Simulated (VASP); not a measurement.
A run of VASP 6.6.1:

INCAR

```
SYSTEM = Te2Pd
PREC     = Accurate       ! precision mode
ENCUT    = 520            ! plane-wave cutoff, eV
EDIFF    = 1E-7           ! SCF threshold, eV
ISMEAR   = 0              ! smearing method
SIGMA    = 1.0            ! smearing width, eV
LREAL    = .False.        ! projectors in reciprocal space
LASPH    = .True.         ! aspherical terms in the spheres
NELM     = 100            ! most SCF steps
ALGO     = Normal         ! electronic algorithm
ISIF     = 4              ! what is computed and relaxed
LWAVE    = .False.        ! write WAVECAR
LCHARG   = .False.        ! write CHGCAR
GGA      = PS             ! functional
IVDW     = 12             ! dispersion correction
IBRION   = 2              ! ionic algorithm
NSW      = 80             ! ionic steps
EDIFFG   = -0.002         ! ionic threshold
```

File KPOINTS:

```
Automatic mesh
0
Gamma
  9 9 6
  0 0 0
```

File POSCAR:

```
Te2Pd                                   
1.0
    3.9871179753      0.0000000000      0.0000000000
   -1.9935589876      3.4529454522      0.0000000000
    0.0000000000      0.0000000000      5.0122011775
  Te              Pd            
     2     1
Direct
     0.3333333300000021    0.6666666699999979    0.2745441033102125
     0.6666666699999979    0.3333333300000021    0.7254558966897875
     0.0000000000000000    0.0000000000000000    0.0000000000000000
```

Potentials or basis: VASP PAW PBE potentials, release 64 (Te, Pd).

Run with:

```bash
$ cat potpaw_PBE.64/Te/POTCAR potpaw_PBE.64/Pd/POTCAR > POTCAR
$ mpirun -np 1 vasp_std > vasp.out
```

Hardware: 1 thread of AMD EPYC 7R13 Processor (Zen 3) (shared host).

Estimate the wall time of this run.

Wall time 57 s on 1 thread of AMD EPYC 7R13 Processor (Zen 3), on a shared host, peak memory 0.2 GiB. Counts: scf iterations 15, k points 62, ion steps 1.
